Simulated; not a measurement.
# LaI (P6_3/mmc): exact exchange against the cheap answer (a further series)

Aim: see how the gap and pressure of LaI (P6_3/mmc) move with the amount and range of exact exchange, and what each run costs.

Program: an electronic-structure code. Level of theory: DFT at several levels, plane waves, PAW. These are calculated values, not measurements.

3 further runs of the same task are left out: 1 for a known fault of the program, 1 that didn't finish, 1 set aside as unsound or not needed.

## Step 1: Starting point

It takes space group P6_3/mmc (No. 194, hexagonal). Conventional cell: a = 3.938 Å, b = 3.938 Å, c = 9.667 Å, α = 90.00°, β = 90.00°, γ = 120.00°. Around La (site symmetry -3m) lie 6 I at 3.32 Å. I (site symmetry -6m2) has 6 La at 3.32 Å as nearest neighbours.

Structure file:

```
La I
1.0
     3.93830    0.00000    0.00000
    -1.96915    3.41067    0.00000
     0.00000    0.00000    9.66717
La I
2 2
Direct
  0.00000 0.00000 0.00000
  0.00000 0.00000 0.50000
  0.33333 0.66667 0.25000
  0.66667 0.33333 0.75000
```

At PBE, an earlier run found 1.10 GPa for this cell of 32.463 Å³/atom (8×8×4 mesh), metallic.

The cell stays fixed from here on.

Levels to run, all on a 6×6×2 mesh: HSE06 form (fraction 0.5); PBE0 form (fraction 0.05); HSE06 form (fraction 0.15). Hardware: 4 threads of Arm Neoverse V2, shared host.

An earlier series ran PBE on this mesh: volume 32.463 Å³/atom, pressure 1.01 GPa, no gap.

## Step 2: HSE06 form (fraction 0.5)

input.yaml reads:

```yaml
crystal:
  lattice:
    - [3.9383017112, 0.0, 0.0]
    - [-1.9691508556, 3.4106693297, 0.0]
    - [0.0, 0.0, 9.6671704078]
  atoms:
    - { symbol: La, position: [0.0, 0.0, 0.0] }
    - { symbol: La, position: [0.0, 0.0, 0.5] }
    - { symbol: I, position: [0.3333333333, 0.6666666667, 0.25] }
    - { symbol: I, position: [0.6666666667, 0.3333333333, 0.75] }
basis:
  ecutwfc: 420
  ecutrho_ratio: 4
kpoints:
  mp_grid: { grid: [6, 6, 2] }
hamiltonian:
  xc: { preset: hse06, exx: { coeff: 0.5, omega: 0.20787 } }
scf:
  occupations: { method: gaussian, width: 0.05 }
  n_extra_bands: 13
output:
  forces: true
  stress: true
  eigenvalues: true
  populations: true
  hubbard: { sites: [{ species: La, l: f }] }
  dos: { projected: true, de: 0.02 }
```

Launch:

```bash
$ dft run input.yaml --threads 4 --pin off --max-ram 6144MiB --backend cpu --events-out ev --progress --plain --runs-dir out
```

Log:

```text
Warning: output.stress: scf.convergence.dr2_threshold = 1e-7 eV (the SCF's general default) is looser than the 4e-10 eV advised for a printed stress (1e-10 eV for each atom of the cell: 4). What an SCF threshold leaves in a stress goes as its square root, and in the free energy as the threshold itself, and one threshold admits the most on a small cell: of the crystals measured, under no hybrid functional and no lock of the moments, on runs that ended without the residual-converged pass, on stresses that held no estimate of that error, the worst erred by over 100 MPa in a component at 1e-7 eV an atom and by under 5 at 1e-10. Set scf.convergence.dr2_threshold to 4e-10 eV or tighter. The threshold is an SCF's pass mark: one that does not reach it within its budget of iterations ends unconverged, or closes short of it on a stop that the run arms, and scf.convergence.dr2_threshold's page says what that costs each kind of run
Warning: output.stress: scf.exx.energy_threshold = 1e-6 eV is looser than the 4e-8 eV advised for a stress under a hybrid functional (1e-8 eV for each atom of the cell: 4). Every SCF of the exchange loop can meet its threshold on dr2 while the loop round them stops early: no threshold on dr2 bounds what that leaves in the stress. Set scf.exx.energy_threshold to 4e-8 eV or tighter. The threshold is the loop's pass mark: a loop that does not reach it within its budget of cycles ends unconverged, and scf.exx.energy_threshold's page has the law
Warning: RAYON_NUM_THREADS=4 ignored (pool sized by the plan → 4); use --threads N
La: projections on atomic orbitals take those of the free atom [Kr 4d10] 4f0 5s2 5p6 5d1 6s2, of charge +0.00 (hamiltonian.pseudopotentials.projection_atoms); the dataset's partial waves leave at most 1.9e-5 of an orbital's norm unspanned inside its sphere
scf.n_extra_bands = 13 over 28 filled bands (N_el = 56.0): the run solves 41 bands
Engine: dft, aarch64-unknown-linux-gnu
Pseudopotentials: kind: paw
Pseudopotential: La, paw, valence charge 11, recommended cutoff 420 eV (normal), La.paw
Pseudopotential: I, paw, valence charge 17, recommended cutoff 420 eV (normal), I.paw
Functional definition: unnamed
  parameter a_1 = 0.5
  parameter omega_1 = 0.20787/angstrom
  exchange = pbe_x + (-a_1)*pbe_x_sr(omega_1) + a_1*exact_x_sr(omega_1)
  correlation = pbe_c
Crystal: 4 atoms, lattice volume = 129.852 Å³
Basis set: ecut = 420 eV, 2577 PW (Γ), exchange–correlation on 54×54×144 points (8 copies of the dense FFT grid, shifted against one another)
Bands: 41, of which v1, the nominal top of the filled ones, is band 28 counted from 1 (27 counted from 0)
Symmetry: 24 space group operations
Space group: P63/mmc (ITA 194), of the structure as read, at distance tolerance 5.1e-5 Å
k-points: 14 of 72
Non-local potential: La, projectors of the file, l = 0: 3, l = 1: 2, l = 2: 2, l = 3: 3
Non-local potential: I, projectors of the file, l = 0: 2, l = 1: 2, l = 2: 2, l = 3: 2
PAW form: soft (Blöchl's): semilocal exchange-correlation on the pseudo side does not see the compensation charge
PAW frozen core: La, regenerated for the run's functional, and the local potential with it (the file was generated under x = pbe(κ = 0.804, μ = 0.2195149727645171), c = pbe(β = 0.06672455060314922))
PAW frozen core: I, regenerated for the run's functional, and the local potential with it (the file was generated under x = pbe(κ = 0.804, μ = 0.2195149727645171), c = pbe(β = 0.06672455060314922))
PAW one-centre angular grid: La, 590 points (default); XC on 64 Gauss nodes
PAW one-centre angular grid: I, 590 points (default); XC on 96 Gauss nodes
Initial density: superposition of atomic densities (neutral atoms: chi_scale 0, normalization atom), corrected by the library's trained network
Initial wavefunctions: pseudopotential atomic-orbital guess
Functional: x = pbe(κ = 0.804, μ = 0.2195149727645171), c = pbe(β = 0.06672455060314922), warm-up for x = pbe(κ = 0.804, μ = 0.2195149727645171) + 0.5 (exact − pbe) at short range (hse, ω = 0.20787 Å⁻¹), c = pbe(β = 0.06672455060314922)
SCF iter   1: F=—  HF=-27530.339663 eV  |F-HF|=—  |Δ(HF+E_count)|=         —  Δρ=2.77e-3  dr2=1.28e-2  ethr=1.77e-3  ⟨swp⟩=6.4  Hψ=2550  notcnv=0
preconditioner: auto → none  [insulator: Δε(μ)=0.092 eV  Ē_g=11.528 eV  σ=0.050 eV  W_gap=0.68  n_scr=36 (ndim 8)  ℏωp=18.4 eV  f_vac=0.000  D(μ)=2.76/eV (n_scr^D=24)]
iter 2 solved again at ethr=2.24e-6 eV; its pass at ethr=2.29e-5 eV (dr2=1.25e-3 eV) is discarded
SCF iter   2: F=—  HF=-27530.341271 eV  |F-HF|=—  |Δ(HF+E_count)|=   1.61e-3  Δρ=1.02e-3  dr2=1.23e-3  ethr=2.24e-6  ⟨swp⟩=3.7  Hψ=2864  notcnv=1  defer=1
SCF iter   3: F=—  HF=-27530.341649 eV  |F-HF|=—  |Δ(HF+E_count)|=   3.79e-4  Δρ=2.87e-4  dr2=6.71e-5  ethr=2.20e-6  ⟨swp⟩=5.5  Hψ=1584  notcnv=0
SCF iter   4: F=—  HF=-27530.341712 eV  |F-HF|=—  |Δ(HF+E_count)|=   6.24e-5  Δρ=1.09e-4  dr2=8.72e-6  ethr=1.20e-7  ⟨swp⟩=4.0  Hψ=1147  notcnv=0
SCF iter   5: F=—  HF=-27530.341726 eV  |F-HF|=—  |Δ(HF+E_count)|=   1.43e-5  Δρ=1.96e-5  dr2=7.49e-7  ethr=1.56e-8  ⟨swp⟩=5.1  Hψ=1473  notcnv=0
SCF iter   6: F=—  HF=-27530.341726 eV  |F-HF|=—  |Δ(HF+E_count)|=   2.47e-7  Δρ=5.90e-6  dr2=4.13e-8  ethr=1.34e-9  ⟨swp⟩=4.9  Hψ=1195  notcnv=0
SCF iter   7: F=—  HF=-27530.341726 eV  |F-HF|=—  |Δ(HF+E_count)|=   4.28e-9  Δρ=1.60e-6  dr2=5.18e-9  ethr=7.37e-11  ⟨swp⟩=5.6  Hψ=1523  notcnv=0
SCF iter   8: F=—  HF=-27530.341726 eV  |F-HF|=—  |Δ(HF+E_count)|=   1.05e-9  Δρ=8.25e-7  dr2=1.03e-9  ethr=9.24e-12  ⟨swp⟩=4.5  Hψ=1201  notcnv=0
SCF iter   9: F=-27530.341726 eV  HF=-27530.341726 eV  |F-HF|=1.46e-11  |Δ(HF+E_count)|=  2.84e-10  Δρ=1.19e-7  dr2=1.71e-11  ethr=1.84e-12  ⟨swp⟩=5.1  Hψ=1223  notcnv=0
SCF 1 converged in 9 iterations: F = -27530.341726 eV  dr2 = 1.71e-11
Initial density: handed on by an earlier stage of this run
Initial wavefunctions: those handed on with the density
Functional: x = pbe(κ = 0.804, μ = 0.2195149727645171) + 0.5 (exact − pbe) at short range (hse, ω = 0.20787 Å⁻¹), c = pbe(β = 0.06672455060314922)
Exchange kernel: α = 0.5000, screened, ω = 0.2079 Å⁻¹, Wigner–Seitz truncation, v(0) = 1045.9768 eV·Å³, q-mesh 6×6×2, nearest image of the exchange supercell L = 19.33 Å, pair-density grid 24×24×48, without the augmentation charges, whose exchange is taken in its separable form by FFT convolution over the k-point mesh (sized by the pseudopotential files, 24×24×72 at the most), smooth part of the exact exchange by density-matrix convolution
Frozen-core exchange: fock
[... 2 lines left out ...]
eigensolver tolerance schedule calibrated: the retry pair's looser diagonalisation under-reported the residual by θ = 0.28 (0.11/decade); ethr = c·dr2/N_el runs at the constant in force after the calibration composes with the one it found (an armed cap, an earlier calibration), c = 8.9e-2
preconditioner: auto → Kerker (q_TF=auto, 2.371 Å⁻¹)  [metal: Δε(μ)=0.046 eV  Ē_g=9.791 eV  σ=0.050 eV  W_gap=0.48  n_scr=36 (ndim 8)  ℏωp=13.0 eV  f_vac=0.000  D(μ)=5.03/eV (n_scr^D=38)]
[... 2 lines left out ...]
SCF iter   4: F=—  HF=-27567.934812 eV  |F-HF|=—  |Δ(HF+E_count)|=   2.28e-4  Δρ=6.68e-4  dr2=7.50e-4  ethr=1.53e-5  ⟨swp⟩=5.6  Hψ=1952  notcnv=0
SCF iter   5: F=—  HF=-27567.934795 eV  |F-HF|=—  |Δ(HF+E_count)|=   1.69e-5  Δρ=2.33e-4  dr2=1.56e-4  ethr=1.02e-6  ⟨swp⟩=5.5  Hψ=1830  notcnv=0
SCF iter   6: F=-27567.934808 eV  HF=-27567.934820 eV  |F-HF|=1.13e-5  |Δ(HF+E_count)|=   2.43e-5  Δρ=9.98e-5  dr2=2.06e-5  ethr=2.04e-7  ⟨swp⟩=5.8  Hψ=1833  notcnv=0  defer=1
SCF 2 stopped early in 6 iterations: F = -27567.934808 eV  dr2 = 2.06e-5
hybrid outer 1: dexx = +1.453e-1 eV, tail = 7.91e-4 eV
Exchange kernel: α = 0.5000, screened, ω = 0.2079 Å⁻¹, Wigner–Seitz truncation, v(0) = 1045.9768 eV·Å³, q-mesh 6×6×2, nearest image of the exchange supercell L = 19.33 Å, pair-density grid 24×24×48, without the augmentation charges, whose exchange is taken in its separable form by FFT convolution over the k-point mesh (sized by the pseudopotential files, 24×24×72 at the most), smooth part of the exact exchange by density-matrix convolution
Frozen-core exchange: fock
SCF iter   1: F=—  HF=-27567.928013 eV  |F-HF|=—  |Δ(HF+E_count)|=         —  Δρ=9.26e-5  dr2=1.89e-5  ethr=7.06e-6  ⟨swp⟩=8.1  Hψ=1932  notcnv=0
preconditioner: auto → none  [insulator: Δε(μ)=0.075 eV  Ē_g=8.776 eV  σ=0.050 eV  W_gap=0.56  n_scr=36 (ndim 8)  ℏωp=13.0 eV  f_vac=0.000  D(μ)=5.11/eV (n_scr^D=38)]
SCF iter   2: F=—  HF=-27567.928052 eV  |F-HF|=—  |Δ(HF+E_count)|=   3.95e-5  Δρ=6.47e-5  dr2=5.10e-6  ethr=2.59e-8  ⟨swp⟩=6.3  Hψ=2113  notcnv=0  defer=3
SCF iter   3: F=—  HF=-27567.928052 eV  |F-HF|=—  |Δ(HF+E_count)|=   1.73e-8  Δρ=1.62e-5  dr2=4.51e-7  ethr=8.65e-9  ⟨swp⟩=6.8  Hψ=1733  notcnv=0  defer=3
SCF iter   4: F=—  HF=-27567.928052 eV  |F-HF|=—  |Δ(HF+E_count)|=   9.27e-8  Δρ=4.52e-6  dr2=1.91e-8  ethr=6.87e-10  ⟨swp⟩=6.9  Hψ=1876  notcnv=0  defer=32
SCF iter   5: F=-27567.928052 eV  HF=-27567.928052 eV  |F-HF|=2.98e-10  |Δ(HF+E_count)|=  3.75e-10  Δρ=8.63e-7  dr2=9.13e-10  ethr=3.00e-11  ⟨swp⟩=7.0  Hψ=1932  notcnv=0  defer=48
SCF 3 converged in 5 iterations: F = -27567.928052 eV  dr2 = 9.13e-10
  Residual-converged pass: ⟨swp⟩=3.1  Hψ=1284  notcnv=0  max |occ|·‖R‖ = 2.4e-6 eV (tolerance 2.4e-6 eV)  dr2=9.40e-10  dr2_onsite=9.35e-11  max |Δocc| = 1.6e-11
hybrid outer 2: dexx = +4.396e-5 eV, tail = 5.07e-7 eV, Δε = 1.66e-2 eV (about 5.26e-4 eV left of the loop's levels)
Exchange kernel: α = 0.5000, screened, ω = 0.2079 Å⁻¹, Wigner–Seitz truncation, v(0) = 1045.9768 eV·Å³, q-mesh 6×6×2, nearest image of the exchange supercell L = 19.33 Å, pair-density grid 24×24×48, without the augmentation charges, whose exchange is taken in its separable form by FFT convolution over the k-point mesh (sized by the pseudopotential files, 24×24×72 at the most), smooth part of the exact exchange by density-matrix convolution
Frozen-core exchange: fock
SCF iter   1: F=—  HF=-27567.928049 eV  |F-HF|=—  |Δ(HF+E_count)|=         —  Δρ=3.99e-6  dr2=2.34e-8  ethr=4.53e-9  ⟨swp⟩=10.9  Hψ=2121  notcnv=0
preconditioner: auto → none  [insulator: Δε(μ)=0.075 eV  Ē_g=8.746 eV  σ=0.050 eV  W_gap=0.56  n_scr=36 (ndim 8)  ℏωp=13.0 eV  f_vac=0.000  D(μ)=5.10/eV (n_scr^D=38)]
SCF iter   2: F=-27567.928049 eV  HF=-27567.928049 eV  |F-HF|=2.74e-9  |Δ(HF+E_count)|=   1.60e-8  Δρ=2.23e-6  dr2=4.45e-9  ethr=3.47e-11  ⟨swp⟩=7.1  Hψ=1881  notcnv=0  defer=44
SCF 4 converged in 2 iterations: F = -27567.928049 eV  dr2 = 4.45e-9
  Residual-converged pass: ⟨swp⟩=3.0  Hψ=1325  notcnv=0  max |occ|·‖R‖ = 2.4e-6 eV (tolerance 2.4e-6 eV)  dr2=4.47e-9  dr2_onsite=2.43e-10  max |Δocc| = 9.0e-12
hybrid outer 3: dexx = +2.695e-8 eV, tail = 1.03e-8 eV, Δε = 1.74e-4 eV (about 3.41e-5 eV left of the loop's levels), ΔF = 2.31e-18 eV/Å (tail 1.77e-18)
hybrid SCF converged: 3 outer / 13 inner (+9 warm-up), last move |dexx| = 2.69e-8 eV, tail = 1.03e-8 eV
Stability not checked: this state was not tested for a lower state beside it, because the functional holds exact exchange (a hybrid, or Hartree-Fock), whose exchange loop this test does not read (fock_operator; see scf.lower_state_search)
Free energy (F): -27567.928049 eV
Frozen-core exchange: fock
Harris-Foulkes:  -27567.928049 eV  (|F-HF|=2.74e-9)
Internal energy: -27567.921675 eV  (E = F + TS)
E sigma→0 (E₀):  -27567.924862 eV
Entropy (-TS):   -0.006374 eV (-1.594 meV/atom)
Fermi energy:    12.388908 eV
--- Per-component energies (eV) ---
  E_band       = -925.472430
  E_kinetic    = 763.782364
  E_local      = -4222.287834  (includes V_loc(G=0)·N_el)
  E_nonlocal   = 1.627330
  E_hartree    = 2126.384828
  E_xc         = -331.680375
  E_vxc        = -337.055943  (∫ρ·V_xc dr)
  E_exx        = -287.918667  (= α·E_x^exact, valence–valence)
  E_paw        = -20417.401091  (= ΣΔE_a)
  E_vpaw       = -808.469365  (= ΣTr[D̂ρ^β])
  E_aug_tail   = -0.000044  (compensation charges beyond the density's cutoff)
  E_ewald      = -5198.336466
  E_core_change = -2.091721  (= ΣΔE_core)
  E_smearing   = -0.006374  (= −TS)
  E_closure    = 0.000001  (closes the sum)
  Σ components = -27567.928049   (vs F -27567.928049, Δ=0.00e0)
--- Forces (eV/Å), atoms counted from 1 ---
  atom   1  La    -0.00000000    -0.00000000    -0.00000000
  atom   2  La    -0.00000000     0.00000000     0.00000000
  atom   3  I      0.00000000     0.00000000     0.00000000
  atom   4  I      0.00000000    -0.00000000     0.00000000
  max |Σ_I F_I| component: 3.47e-18 eV/Å
--- Stress (GPa, compression-positive) ---
        0.395287       0.000000       0.000000
        0.000000       0.395287       0.000000
        0.000000       0.000000      -1.323018
  P = ⅓ Tr σ = -0.1775 GPa (-1.775 kbar)
--- Band table (eV; the first three rows and the last of 14) ---
  k-point 0: bands = ["-40.7488", "-40.7487", "-40.7412", "-40.7412", "-40.7412", "-40.7412", "-40.7040", "-40.7040", "-40.7040", "-40.7040", "-26.6448", "-26.6374", "-9.1791", "-8.3989", "-7.6647", "-7.6647", "-7.6495", "-7.6495", "-6.1960", "-4.9005", "4.1794", "6.1056", "7.5160", "7.5160", "8.0241", "8.0241", "9.6035", "12.2029", "13.5709", "13.5709", "14.1439", "14.1439", "14.5415", "14.9721", "15.8465", "15.8465", "16.3053", "16.3053", "16.4958", "16.6554", "17.2264"]
  k-point 1: bands = ["-40.7487", "-40.7487", "-40.7412", "-40.7412", "-40.7412", "-40.7412", "-40.7040", "-40.7040", "-40.7040", "-40.7040", "-26.6411", "-26.6411", "-8.8550", "-8.8550", "-7.6571", "-7.6571", "-7.6571", "-7.6571", "-5.4969", "-5.4969", "5.0235", "5.0235", "7.7530", "7.7530", "7.7530", "7.7530", "10.8439", "10.8439", "14.0530", "14.0530", "14.0530", "14.0530", "15.2926", "15.2926", "15.5588", "15.5588", "15.5588", "15.5588", "16.5189", "16.5189", "17.3574"]
  k-point 2: bands = ["-40.7485", "-40.7485", "-40.7413", "-40.7413", "-40.7412", "-40.7412", "-40.7039", "-40.7039", "-40.7035", "-40.7034", "-26.6198", "-26.6126", "-9.0161", "-8.3418", "-8.0478", "-7.9106", "-7.7187", "-7.6986", "-5.8302", "-4.9763", "4.6450", "5.8401", "6.5782", "6.6728", "7.3013", "7.7368", "10.3006", "12.4561", "13.0730", "13.2559", "14.1430", "14.7102", "15.0732", "15.4439", "15.4567", "15.8575", "16.3572", "16.5914", "16.9626", "16.9839", "17.4752"]
  k-point 13: bands = ["-40.7475", "-40.7475", "-40.7416", "-40.7416", "-40.7416", "-40.7416", "-40.7027", "-40.7027", "-40.7024", "-40.7024", "-26.5277", "-26.5277", "-8.4736", "-8.4736", "-8.3395", "-8.3395", "-8.2288", "-8.2288", "-5.0193", "-5.0193", "4.7731", "4.7731", "5.1476", "5.1476", "5.8199", "5.8199", "12.2879", "12.2879", "13.9715", "13.9715", "14.2276", "14.2276", "15.4998", "15.4998", "16.7053", "16.7053", "17.7651", "17.7651", "17.8807", "17.8807", "17.9669"]
--- Löwdin populations: 4 sites ---
  site symbol       q [e]
     0     La     11.0274
     1     La     11.0274
     2      I     16.8673
     3      I     16.8673
  spilling = 0.003764 (of n_electrons = 56.000000)
--- Occupation matrices: 2 shells (Löwdin-built; ε = 2.00e-2, provisional) ---
  La0 f_4F: site group D3d (-3m)
  La0 f_4F -      Tr n = 0.0375  λ = 0.003 0.003 0.003 0.004 0.006 0.010 0.010  [7× z3 0.14 Eu(0.57)]
  La1 f_4F: site group D3d (-3m)
  La1 f_4F -      Tr n = 0.0375  λ = 0.003 0.003 0.003 0.004 0.006 0.010 0.010  [7× z3 0.14 Eu(0.57)]
  Tr n, λ and their labels are of the run-group-symmetrised matrices; stabiliser: 48 of 48 elements of G0×{1,Θ} (closed), max defect 4.2e-17 at τ = 4.2e-3
```

Run time: 48 s. Hardware: 4 threads of Arm Neoverse V2, shared host; peak memory 2.4 GiB.

Read off: volume 32.463 Å³/atom, pressure -0.18 GPa, no gap.

Counts of states by energy window, in eV from the Fermi level:

| from | to | total | La 5d | I 5p | La 4f | La 6s |
| --- | --- | --- | --- | --- | --- | --- |
| -7 | -6 | 3.87 | 0.46 | 3.18 | 0.03 | 0.07 |
| -6 | -5 | 3.20 | 0.30 | 2.80 | 0.03 | 0.01 |
| -5 | -4 | 0.62 | 0.05 | 0.56 | 0.01 | 0.00 |
| -4 | -3 | 0.00 | 0.00 | 0.00 | 0.00 | 0.00 |
| -3 | -2 | 0.04 | 0.03 | 0.00 | 0.00 | 0.01 |
| -2 | -1 | 1.76 | 1.47 | 0.05 | 0.02 | 0.14 |
| -1 | 0 | 2.18 | 1.82 | 0.07 | 0.03 | 0.13 |
| 0 | 1 | 1.41 | 1.10 | 0.05 | 0.06 | 0.08 |
| 1 | 2 | 2.88 | 2.03 | 0.08 | 0.15 | 0.23 |
| 2 | 3 | 4.64 | 3.20 | 0.16 | 0.28 | 0.27 |
| 3 | 4 | 4.95 | 2.69 | 0.28 | 0.76 | 0.33 |

Below -7 eV the file holds 4.3 more states, down to its end at -10 eV.

[end of part 1 of 3]
